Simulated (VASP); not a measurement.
NaInO2 under changes of volume

One of the cells (12.624 Å³/atom); the others are scaled copies at fixed shape and fractional positions:

```xyz
4
Lattice="1.6336 0.9432 5.4621 -1.6336 0.9432 5.4621 0.0000 -1.8863 5.4621" Properties=species:S:1:pos:R:3 pbc="T T T"
In    0.0000    0.0000    0.0000
Na    0.0000    0.0000    8.1931
O     0.0000    0.0000    4.2859
O     0.0000    0.0000   12.1003
```

The cell is a database's computed one.

* Program: VASP 6.6.1
* Functional: PBE
* Potentials or basis: VASP PAW PBE potentials, release 64 (In_d, Na_pv, O)
* Cutoff: 520 eV
* k mesh: 10 × 10 × 10
* Occupations: fermi-dirac, width 0.05 eV
* Spin: no spin polarisation

```csv
volume (Å³/atom),energy over the lowest point (meV/atom),pressure (GPa),gap on the mesh (eV),largest force (eV/Å)
11.634,56.03,15.3,2.43,0.773
11.881,34.96,11.6,2.32,0.581
12.129,19.37,8.3,2.21,0.404
12.624,?,?,?,?
12.871,0.00,0.2,1.92,0.041
13.119,1.16,-2.0,1.83,0.165
```

What does the run at 12.624 Å³/atom give?

Energy over the lowest point 2.37 meV/atom; pressure 2.6 GPa; gap on the mesh 2.01 eV; largest force 0.095 eV/Å.

Worked out: A Birch-Murnaghan fit of order 3 (a polynomial in V^(-2/3)) to the other rows has its minimum at 12.91 Å³/atom with B0 = V·E''(V) = 117 GPa and B' = 4.8 at fixed shape and positions, which overstates the stiffness. It gives 2.37 meV/atom at 12.624 Å³/atom, against the run's 2.37, and -dE/dV = 2.8 GPa, against 2.6. A straight line through the other rows of the gap, of slope -4.98 eV per unit of ln V, gives 2.02 eV, against the run's 2.01.

Energies are extrapolated to zero smearing.

Caveats: spin-orbit coupling is left out, which moves the levels of the heavy elements.

A mesh can miss the band edges.

Timing: 6 timed runs behind this (PBE equation of state; inputs of 4 atoms) took 2.8 to 5.1 min of wall time each (median 4.1 min), on one MPI rank of Intel Xeon 6975P-C (Granite Rapids). Launch command: `mpirun -np 1 vasp_std > vasp.out`. The hosts were shared with other jobs.
